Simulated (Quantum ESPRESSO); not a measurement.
**PrSb: phonons with PBE**

Crystal: PrSb.

```
CELL_PARAMETERS angstrom
0.00000 3.18050 3.18050
3.18050 0.00000 3.18050
3.18050 3.18050 0.00000
ATOMIC_POSITIONS crystal
Pr 0.00000 0.00000 0.00000
Sb 0.50000 0.50000 0.50000
```

```json
{"Program": "Quantum ESPRESSO 7.5", "Task": "phonons", "Functional": "PBE", "Potentials or basis": "JTH 2.0 PBE", "Cutoff": "680 eV", "Density cutoff": "4082 eV", "k mesh": "6 × 6 × 6", "Occupations": "cold, width 0.272 eV", "Spin": "collinear spin, ferromagnetic start", "Starting moments": "[2.0, 0.0] μB", "Mixing beta": "0.3", "Most SCF iterations": "120", "SCF threshold": "4e-10 Ry"}
```

```
Relaxed volume                                        : 33.10 Å³/atom
Relaxed cell                                          : a = 4.541 Å, b = 4.541 Å, c = 4.541 Å, α = 60.00°, β = 60.00°, γ = 60.00°
Space group after relaxing (to 0.05 Å)                : Fm-3m (No. 225)
Pressure after relaxing                               : -0.6 GPa
Band gap on the k mesh                                : none (metal or under the smearing width)
Net moment                                            : 1.97 μB per cell
Absolute moment                                       : 2.22 μB per cell
Site moments                                          : Pr +2.02; Sb -0.10 μB
Valence electrons inside the program's atomic spheres : Pr 10.57; Sb 13.56
Highest phonon frequency at Γ                         : 125 cm⁻¹
```

Step by step:
```
step  energy change (eV)  largest force (eV/Å)  pressure (GPa)  volume (Å³)
   1              0.0000                0.0000            1.42        64.35
   2             -0.0036                0.0000            1.06        64.81
   3             -0.0063                0.0000            0.65        65.33
   4             -0.0081                0.0000            0.07        66.11
   5             -0.0081                0.0000            0.00        66.21
   6             -0.0081                0.0000            0.00        66.21
```

Final structure:
```yaml
crystal:
  lattice:
    - [0.00000, 3.21093, 3.21093]
    - [3.21093, 0.00000, 3.21093]
    - [3.21093, 3.21093, 0.00000]
  atoms:
    - { symbol: Pr, position: [0.00000, 0.00000, 0.00000] }
    - { symbol: Sb, position: [0.50000, 0.50000, 0.50000] }
```

Levels at points of the mesh, in eV from the Fermi level:
Spin up:
```tsv
k point	band 11	band 12	band 13	band 14	band 15	band 16	band 17	band 18
(0.00, 0.00, 0.00)	-0.56	-0.56	-0.56	-0.07	0.11	0.11	0.11	1.21
(0.00, 0.00, -0.50)	-3.45	-1.66	-1.66	-0.04	-0.01	-0.01	0.08	0.08
(0.00, -0.50, -0.50)	-1.82	-0.74	-0.74	-0.32	0.01	0.03	0.05	0.05
```
Spin down:
| k point | band 9 | band 10 | band 11 | band 12 | band 13 | band 14 | band 15 | band 16 | band 17 | band 18 |
| --- | --- | --- | --- | --- | --- | --- | --- | --- | --- | --- |
| (0.00, 0.00, 0.00) | -17.28 | -9.18 | 0.04 | 0.04 | 0.04 | 1.29 | 1.47 | 1.47 | 1.47 | 1.49 |
| (0.00, 0.00, -0.50) | -17.28 | -7.85 | -3.39 | -1.62 | -1.62 | 1.20 | 1.31 | 1.31 | 1.40 | 1.40 |
| (0.00, -0.50, -0.50) | -17.36 | -8.49 | -1.77 | -0.45 | -0.45 | -0.09 | 1.34 | 1.35 | 1.38 | 1.38 |

Phonon frequencies in cm⁻¹ (negative: imaginary):
```
              q point           frequencies
(0.000, 0.000, 0.000)  -2 -2 -2 125 125 125
```

Optical modes at Γ, degenerate ones joined:
```
cm⁻¹  components  symmetry  active in
 125           3       T1u         IR
```

Wall time 49 min on 1 thread of Arm Neoverse V1 (shared host), peak memory 0.46 GiB.

Caveat: the mesh is thin for the phonons of a metal; the magnetic or orbital state may not be the lowest; spin-orbit coupling is left out, which moves the levels of the heavy elements; without U or exact exchange the f levels are misplaced, which can shift volumes. The state reached can hang on the start; a lower one may exist.
